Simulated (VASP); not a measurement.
The system is DyAl.

```xyz
2
Lattice="3.5836 0.0000 0.0000 0.0000 3.5836 0.0000 0.0000 0.0000 3.5836" Properties=species:S:1:pos:R:3 pbc="T T T"
Dy    1.7918    1.7918    1.7918
Al    0.0000    0.0000    0.0000
```

The cell comes from a database or a generator and needn't be the stable form of this composition.

| Quantity | Value |
| --- | --- |
| Program | VASP 6.6.1 |
| Task | relaxation of cell and atoms |
| Functional | PBE |
| Potentials or basis | VASP PAW PBE potentials, release 64 (Dy, Al) |
| Cutoff | 600 eV |
| k mesh | 6 × 6 × 6 |
| Occupations | fermi-dirac, width 0.05 eV |
| Spin | collinear spin, ferromagnetic start |
| Starting moments | [5.0, 0.0] μB |

At the start: pressure 1.6 GPa; volume 23.01 Å³/atom.

Q: How do energy, volume and symmetry change on relaxing?

A: Over 3 steps the energy falls by 3.4 meV/atom and the volume is 23.72 Å³/atom (+3.1 %); space group Pm-3m (No. 221, to 0.05 Å); moment 4.72 μB per cell.

Step by step:
| step | energy change (eV) | largest force (eV/Å) | pressure (GPa) | volume (Å³) |
| --- | --- | --- | --- | --- |
| 1 | 0.0000 | 0.0000 | 1.62 | 46.02 |
| 2 | -0.0066 | 0.0000 | -0.13 | 47.58 |
| 3 | -0.0067 | 0.0000 | -0.03 | 47.44 |

Final structure:
```
CELL_PARAMETERS angstrom
3.61994 0.00000 0.00000
0.00000 3.61994 0.00000
0.00000 0.00000 3.61994
ATOMIC_POSITIONS crystal
Dy 0.50000 0.50000 0.50000
Al 0.00000 0.00000 0.00000
```

Caveat: the magnetic or orbital state may not be the lowest; without U or exact exchange the f levels are misplaced, which can close gaps and shift moments and volumes.

The PBE cell relaxation behind this (2 atoms in its input) took 3.6 min of wall time on one MPI rank of Intel Xeon Platinum 8559C (Emerald Rapids). Launch command: `mpirun -np 1 vasp_std > vasp.out`. The host was shared, so the time is rough.
